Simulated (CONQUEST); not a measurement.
Write the native input for CONQUEST 1.3 that does the following.

```yaml
Task: single point
Functional: PBE
Potentials_or_basis: PseudoDojo NC PBE, DZP, grid cutoff 100 Ha
k_mesh: 7 × 5 × 4
Occupations: fermi-dirac, width 0.05 eV
Spin: no spin polarisation
Solver: diagonalisation
SCF_tolerance: 1e-06
```

Crystal: SnS2 (Berndtite-2T).

```
Sn S
1.0
     3.63900    0.00000    0.00000
     0.00000    5.86800    0.00000
     0.00000    0.00000    6.30293
Sn S
2 4
Direct
  0.49345 0.00451 0.49508
  0.99345 0.00451 0.99508
  0.00239 0.74897 0.33016
  0.50239 0.74897 0.83016
  0.49968 0.24460 0.16807
  0.99968 0.24460 0.66807
```

The cell isn't the ideal one: atoms moved at random, drawn with an rms of 0.05 Å.

These files were run (other wordings do the same):

Conquest_input

```
IO.Title SnS2
IO.Coordinates coords.dat
IO.FractionalAtomicCoords T
IO.Iprint 2
IO.Iprint_init 1
General.NumberOfSpecies 2
General.PseudopotentialType hamann
AtomMove.TypeOfRun static
AtomMove.FullStress T
Grid.GridCutoff 100
DM.SolutionMethod diagon
Diag.MPMesh T
Diag.GammaCentred T
Diag.MPMeshX 7
Diag.MPMeshY 5
Diag.MPMeshZ 4
Diag.kT 0.00183747
minE.SCTolerance 1e-6
SC.MaxIters 100
IO.AtomChargeOutput T
%block ChemicalSpeciesLabel
1 118.710 Sn
2 32.070 S
%endblock
```

coords.dat

```
    6.8767133675     0.0000000000     0.0000000000
    0.0000000000    11.0889128993     0.0000000000
    0.0000000000     0.0000000000    11.9108169421
6
  0.4934460000   0.0045100000   0.4950780000 1 T T T
  0.9934460000   0.0045100000   0.9950780000 1 T T T
  0.0023945000   0.7489740000   0.3301575000 2 T T T
  0.5023945000   0.7489740000   0.8301575000 2 T T T
  0.4996780000   0.2445990000   0.1680670000 2 T T T
  0.9996780000   0.2445990000   0.6680670000 2 T T T
```

Potentials or basis: PseudoDojo NC PBE, DZP, grid cutoff 100 Ha.

Run with:

```bash
$ Conquest
```

It gave:

```yaml
Pressure: 6.5 GPa
Largest_force: 1.115 eV/Å
Band_gap_on_the_k_mesh: 1.38 eV
Mulliken_charges: Sn +0.86; S -0.41, -0.45 e
```

Caveat: Mulliken charges move with the basis; the box holds several primitive cells, so bands are folded and the points are those of the box's own zone; spin-orbit coupling is left out, which moves the levels of the heavy elements; an odd mesh through Γ misses points on the zone boundary, where band edges often lie; the basis of atomic orbitals isn't converged, which shifts pressures, moduli and gaps.

Run time: 65 s on 1 thread of Intel(R) Xeon(R) Platinum 8375C CPU @ 2.90GHz (Ice Lake), with other jobs on the host, peak memory 0.7 GiB.
